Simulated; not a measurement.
LaN: the effect of target pressure

The system is LaN.

```
La N
1.0
     4.45848    0.00000    0.00000
     0.00000    4.45848    0.00000
     0.00000    0.00000    3.75611
La N
2 2
Direct
  0.00000 0.50000 0.73851
  0.50000 0.00000 0.26149
  0.00000 0.00000 0.00000
  0.50000 0.50000 0.00000
```

The cell comes from a database or a generator and needn't be the stable form of this composition.

Alike in all runs:

```yaml
Program: an electronic-structure code
Task: relaxation of cell and atoms
Functional: PBEsol
Potentials_or_basis: all-electron LAPW, scalar-relativistic
Basis_error_allowed: 0.002 eV/atom
k_mesh: 6 × 6 × 7
Occupations: fermi-dirac, width 0.05 eV
Spin: no spin polarisation
```

Each run relaxes the cell or the atoms first.

| target pressure | relaxed volume (Å³/atom) |
| --- | --- |
| 0 GPa | 17.43 |
| 5 GPa | 16.24 |
| 10 GPa | ? |
| 20 GPa | 14.41 |
| 30 GPa | 13.65 |

Question: What does the run with target pressure 10 GPa give?

Answer: Relaxed volume 15.47 Å³/atom.

Worked out: In Murnaghan's law V^(-B') rises as a straight line in P. The other rows fit best with B' = 5.4, V0 = 17.43 Å³/atom and B0 = 59 GPa, which gives 15.46 Å³/atom at 10 GPa, against the run's 15.47.

Caveats: the volume moved by over 15 % (some runs).

Timing: 5 timed runs behind this (PBEsol cell relaxation; inputs of 4 atoms) took 35 to 56 s of wall time each (median 51 s), on 4 threads of Intel Xeon Platinum 8375C (Ice Lake). Launch command: `dft run input.yaml --threads 4 --pin off --max-ram 12288MiB --backend cpu --events-out ev --progress --plain --runs-dir out`. The hosts were shared with other jobs. The program was a development build.
